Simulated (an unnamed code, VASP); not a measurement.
**Nb3Si in VASP and in the unnamed code**

INCAR

```
ALGO     = Normal         # electronic algorithm
EDIFF    = 1E-6           # SCF threshold, eV
ENCUT    = 520            # plane-wave cutoff, eV
GGA      = PE             # functional
ISIF     = 2              # what is computed and relaxed
ISMEAR   = -1             # smearing method
LASPH    = T              # aspherical terms in the spheres
LCHARG   = F              # write CHGCAR
LREAL    = F              # projectors in reciprocal space
LWAVE    = F              # write WAVECAR
NBANDS   = 30             # bands
NELM     = 100            # most SCF steps
PREC     = Accurate       # precision mode
SIGMA    = 0.05           # smearing width, eV
```

Contents of KPOINTS:

```
k-points
0
Gamma
  9 9 9
```

POSCAR

```
Nb3Si
1.0
    4.2200000000      0.0000000000      0.0000000000
    0.0000000000      4.2200000000      0.0000000000
    0.0000000000      0.0000000000      4.2200000000
Nb Si
3 1
Direct
    0.0000000000      0.5000000000      0.5000000000
    0.5000000000      0.0000000000      0.5000000000
    0.5000000000      0.5000000000      0.0000000000
    0.0000000000      0.0000000000      0.0000000000
```

Input for the unnamed code:

```yaml
crystal:
  lattice:
    - [4.22, 0.0, 0.0]
    - [0.0, 4.22, 0.0]
    - [0.0, 0.0, 4.22]
  atoms:
    - { symbol: Nb, position: [0.0, 0.5, 0.5] }
    - { symbol: Nb, position: [0.5, 0.0, 0.5] }
    - { symbol: Nb, position: [0.5, 0.5, 0.0] }
    - { symbol: Si, position: [0.0, 0.0, 0.0] }
kpoints:
  mp_grid: { grid: [9, 9, 9] }
  band_path:
    path:
      - [0.0, 0.0, 0.0]
      - [0.0, 0.5, 0.0]
      - [0.5, 0.5, 0.0]
      - [0.0, 0.0, 0.0]
      - [0.5, 0.5, 0.5]
      - [0.0, 0.5, 0.0]
      - [0.5, 0.5, 0.5]
      - [0.5, 0.5, 0.0]
    npoints: 8
scf:
  occupations: { method: fermi_dirac, width: 0.05 }
hamiltonian:
  xc: pbe
  pseudopotentials: { kind: all_electron, lapw: { basis_error: 0.0005 } }
output:
  forces: true
  stress: true
  eigenvalues: true
  fatbands: true
  populations: true
  dos: { projected: true, de: 0.2, e_range: [-14, 8] }
```

Alike in both runs: task single point; functional PBE; k mesh 9 × 9 × 9; occupations fermi-dirac, width 0.05 eV; no spin polarisation.

```csv
,VASP,unnamed code
version,VASP 6.6.1,unnamed code
potentials or method,"VASP PAW PBE potentials, release 64 (Nb_sv, Si)","all-electron LAPW, scalar-relativistic"
plane-wave cutoff (eV),520,see its input
```

```tsv
	VASP	unnamed code	unnamed code less VASP
pressure (GPa)	-15.7	-15.5	+0.22
```

The unnamed code ran all-electron here, so the differences hold the error of VASP's frozen core and of both bases.

Caveats: so large a pressure means that the cell lies far from this level's equilibrium, or that cutoff or potentials fall short (VASP).
